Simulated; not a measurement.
Input, command and steps of a relaxation.

```yaml
crystal:
  lattice:
    - [7.2279021581, 0.0, 0.0]
    - [-3.6139510791, 6.259546885, 0.0]
    - [0.0, 0.0, 5.469]
  atoms:
    - { symbol: Ba, position: [0.3333333333, 0.6666666667, 0.25] }
    - { symbol: Ba, position: [0.6666666667, 0.3333333333, 0.75] }
    - { symbol: Sn, position: [0.71861, 0.859305, 0.75] }
    - { symbol: Sn, position: [0.859305, 0.71861, 0.25] }
    - { symbol: Sn, position: [0.140695, 0.859305, 0.75] }
    - { symbol: Sn, position: [0.28139, 0.140695, 0.25] }
    - { symbol: Sn, position: [0.140695, 0.28139, 0.75] }
    - { symbol: Sn, position: [0.859305, 0.140695, 0.25] }
basis:
  ecutwfc: 420
kpoints:
  mp_grid: { grid: [3, 3, 4] }
hamiltonian:
  xc: pbe
scf:
  occupations: { method: gaussian, width: 0.1 }
  lower_state_search: "off"
output:
  forces: true
  stress: true
  eigenvalues: true
relax:
  adjacent_minimum: "off"
  f_tol: 0.04
  max_steps: 70
  cell: { stress_tol: 0.4 }
```

```bash
dft run input.yaml --threads 1 --pin off --max-ram 2560MiB --backend cpu --events-out ev --progress --plain --runs-dir out
```

Theory: DFT PBE, scalar-relativistic, plane waves, PAW.

Of 5 frames 5 are shown, positions in Å and forces in eV/Å; the SCF threshold varies from step to step. Steps run on the plane waves of an earlier cell, with a Pulay correction in the pressure. The basis is chosen afresh for the last frame, the zero of the energies, and at times for earlier ones too; energy and pressure step there, also at an unchanged geometry.

```xyz
8
Lattice="7.2279 0.0000 0.0000 -3.6140 6.2595 0.0000 0.0000 0.0000 5.4690" Properties=species:S:1:pos:R:3:forces:R:3 pbc="T T T" step=1 free_energy_over_end_meV_per_atom=18.57 pressure_GPa=1.89
Ba    0.0000    4.1730    1.3673    0.0000    0.0000    0.0000
Ba    3.6140    2.0865    4.1018    0.0000    0.0000    0.0000
Sn    2.0886    5.3789    4.1018   -0.3692   -0.2131    0.0000
Sn    3.6140    4.4982    1.3673    0.0000   -0.4263    0.0000
Sn   -2.0886    5.3789    4.1018    0.3692   -0.2131    0.0000
Sn    1.5254    0.8807    1.3673    0.3692    0.2131    0.0000
Sn    0.0000    1.7614    4.1018    0.0000    0.4263    0.0000
Sn    5.7025    0.8807    1.3673   -0.3692    0.2131    0.0000
8
Lattice="7.4177 0.0000 0.0000 -3.7088 6.4239 0.0000 0.0000 0.0000 5.4134" Properties=species:S:1:pos:R:3:forces:R:3 pbc="T T T" step=2 free_energy_over_end_meV_per_atom=4.98 pressure_GPa=-0.65
Ba    0.0000    4.2826    1.3533    0.0000    0.0000    0.0000
Ba    3.7088    2.1413    4.0600    0.0000    0.0000    0.0000
Sn    2.0975    5.4936    4.0600    0.2232    0.1289    0.0000
Sn    3.7088    4.5633    1.3533    0.0000    0.2577    0.0000
Sn   -2.0975    5.4936    4.0600   -0.2232    0.1289    0.0000
Sn    1.6113    0.9303    1.3533   -0.2232   -0.1289    0.0000
Sn    0.0000    1.8606    4.0600    0.0000   -0.2577    0.0000
Sn    5.8064    0.9303    1.3533    0.2232   -0.1289    0.0000
8
Lattice="7.4464 0.0000 0.0000 -3.7232 6.4487 0.0000 0.0000 0.0000 5.3844" Properties=species:S:1:pos:R:3:forces:R:3 pbc="T T T" step=3 free_energy_over_end_meV_per_atom=0.61 pressure_GPa=-0.31
Ba    0.0000    4.2992    1.3461    0.0000    0.0000    0.0000
Ba    3.7232    2.1496    4.0383    0.0000    0.0000    0.0000
Sn    2.1367    5.5328    4.0383    0.0350    0.0202    0.0000
Sn    3.7232    4.6169    1.3461    0.0000    0.0404    0.0000
Sn   -2.1367    5.5328    4.0383   -0.0350    0.0202    0.0000
Sn    1.5864    0.9159    1.3461   -0.0350   -0.0202    0.0000
Sn    0.0000    1.8319    4.0383    0.0000   -0.0404    0.0000
Sn    5.8599    0.9159    1.3461    0.0350   -0.0202    0.0000
8
Lattice="7.4533 0.0000 0.0000 -3.7266 6.4547 0.0000 0.0000 0.0000 5.3454" Properties=species:S:1:pos:R:3:forces:R:3 pbc="T T T" step=4 free_energy_over_end_meV_per_atom=0.15 pressure_GPa=0.03
Ba    0.0000    4.3031    1.3364    0.0000    0.0000    0.0000
Ba    3.7266    2.1516    4.0091    0.0000    0.0000    0.0000
Sn    2.1449    5.5415    4.0091   -0.0055   -0.0032    0.0000
Sn    3.7266    4.6283    1.3364    0.0000   -0.0063    0.0000
Sn   -2.1449    5.5415    4.0091    0.0055   -0.0032    0.0000
Sn    1.5817    0.9132    1.3364    0.0055    0.0032    0.0000
Sn    0.0000    1.8264    4.0091    0.0000    0.0063    0.0000
Sn    5.8716    0.9132    1.3364   -0.0055    0.0032    0.0000
8
Lattice="7.4533 0.0000 0.0000 -3.7266 6.4547 0.0000 0.0000 0.0000 5.3454" Properties=species:S:1:pos:R:3:forces:R:3 pbc="T T T" step=5 free_energy_over_end_meV_per_atom=0.00 pressure_GPa=0.03
Ba    0.0000    4.3031    1.3364    0.0000    0.0000    0.0000
Ba    3.7266    2.1516    4.0091    0.0000    0.0000    0.0000
Sn    2.1449    5.5415    4.0091   -0.0053   -0.0030    0.0000
Sn    3.7266    4.6283    1.3364    0.0000   -0.0061    0.0000
Sn   -2.1449    5.5415    4.0091    0.0053   -0.0030    0.0000
Sn    1.5817    0.9132    1.3364    0.0053    0.0030    0.0000
Sn    0.0000    1.8264    4.0091    0.0000    0.0061    0.0000
Sn    5.8716    0.9132    1.3364   -0.0053    0.0030    0.0000
```

The run took 48 s on 1 thread of Intel(R) Xeon(R) Platinum 8488C (Sapphire Rapids), with other jobs on the host, peak memory 0.62 GiB.

The k mesh is coarse.